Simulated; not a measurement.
A run of the program is set up as follows.

Contents of input.yaml:

```yaml
crystal:
  lattice:
    - [0.0, 3.905081252, 3.905081252]
    - [3.905081252, 0.0, 3.905081252]
    - [3.905081252, 3.905081252, 0.0]
  atoms:
    - { symbol: Cs, position: [0.0, 0.0, 0.0] }
    - { symbol: I, position: [0.5, 0.5, 0.5] }
hamiltonian:
  xc: revpbe
  pseudopotentials: { kind: paw, core: large }
  dispersion: d3bjatm
kpoints:
  mp_grid: { grid: [6, 6, 6] }
scf:
  occupations: { method: fixed }
  n_extra_bands: 12
output:
  eigenvalues: true
  optics: { e_range: [0, 14], sigma: 0.05, nscf_kmesh: { grid: [8, 8, 8] } }
  write_density: true
  write_potential: true
  elf: true
  volumetric_format: npy
```

Potentials or basis: built-in PAW large core.

The run is started by

```bash
$ dft run input.yaml --threads 1 --pin off --max-ram 2560MiB --backend cpu --events-out ev --progress --plain --runs-dir out
```

Question: Predict the band gap on the k mesh.

Answer: 4.18 eV, direct.

Dielectric function (mean over the directions given):
```csv
energy (eV),real part,imaginary part
0.30,2.88,0.00
1.00,2.91,0.00
1.70,2.99,0.00
2.40,3.12,0.00
3.10,3.34,0.00
3.90,3.85,0.00
4.60,4.74,0.56
5.30,5.04,2.36
6.00,4.28,3.82
6.70,1.91,3.41
7.50,-0.34,4.14
8.20,-0.91,2.37
8.90,0.57,0.70
9.60,1.02,1.15
10.30,0.80,1.20
11.10,2.18,1.75
11.80,0.93,1.62
12.50,0.95,2.16
13.20,0.66,1.82
14.00,0.46,3.20
```

Caveat: spectra need much finer meshes, so this one isn't converged; independent-particle spectra lack excitons; spin-orbit coupling is left out, which moves the levels of the heavy elements; this set keeps more shells in the core, which shifts pressures and gaps. Expect the measured gap to be larger: semilocal functionals such as revPBE lack the derivative discontinuity.

The run behind this (2 atoms in its input) took 16 s (wall time) on one thread of Arm Neoverse V2, with a peak memory of 0.59 GiB. The host was shared, and the program was a development build.
